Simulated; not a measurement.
Point defect: O vacancy in MgO

All numbers below come from DFT PBE, scalar-relativistic, plane waves, PAW. Settings: 420 eV cutoff, 2×2×2 k-mesh, shifted by half a step, Gaussian smearing of 0.01 eV, collinear spin in charge +1 alone.

Host crystal, relaxed:

```cif
data_structure
_symmetry_space_group_name_H-M 'P 1'
_symmetry_Int_Tables_number 1
_cell_length_a 3.0077
_cell_length_b 3.0077
_cell_length_c 3.0077
_cell_angle_alpha 60.000
_cell_angle_beta 60.000
_cell_angle_gamma 60.000
_cell_volume 19.24
loop_
_atom_site_label
_atom_site_type_symbol
_atom_site_fract_x
_atom_site_fract_y
_atom_site_fract_z
_atom_site_occupancy
Mg1 Mg 0.00000 0.00000 0.00000 1
O1 O 0.50000 0.50000 0.50000 1
```

Supercell of 32 atoms, rows in host cell vectors: 1 1 1; -3 1 1; 1 -3 1. Atoms relax at the host's cell from a start displaced at random by 0.05 Å near the defect, so other minima may exist. The cell is small, so energies carry finite-size errors of tenths of an eV. The host's Kohn–Sham gap is 4.46 eV. Atoms are taken from and returned to the elements' standard states. Charged cells are corrected for image charges with the computed static dielectric tensor (mean 11.2) and aligned with the host's potential at far atoms (alignment terms reach 0.56 eV; the program doubts the alignment in some charges, where it is up to 0.56 eV). No band-filling term is added, and the Fermi level counts from the host's valence band top.

Defect: O vacancy at (0.500, 0.500, 0.500) of the host cell.

(1) What is the formation energy of the neutral defect?

(2) Does the neutral defect carry a moment, and how do its surroundings relax?

(3) Charges +2, +1, 0 were computed. Which is stable where in the gap?

## Answers

(1) 6.61 eV.

(2) The neutral run had no spin polarisation, so a moment wasn't tested. The nearest neighbours before are 6 Mg at 2.13 Å; after relaxation the atoms near the site are 1 Mg at 2.13 Å, 4 Mg at 2.14 Å, 1 Mg at 2.15 Å; the largest move is 0.01 Å.

(3) Among the charges computed the stable one is +2 at the valence band top, changing to +1 at 1.42 eV, changing to 0 at 2.57 eV. Levels between neighbouring charges: (+2/+1) 1.42 eV, (+1/0) 2.57 eV.

Cost: 6 of the runs behind this (inputs of 2 to 32 atoms) took 2.4 to 83 s of wall time each (median 35 s), on 1 to 4 threads of Arm Neoverse V1 (where recorded). Of these: PBE single point (32 atoms), 2.4 s on 4 threads; PBE relaxation (3 runs, 31 atoms), 30 to 83 s each on 4 threads. Launch command of the longest: `dft run input.yaml --threads 4 --pin off --max-ram 10240MiB --backend cpu --events-out ev --progress --plain --runs-dir out`. The times give a sense of scale, and aren't a controlled comparison. Some machines were shared, and the program was a development build.
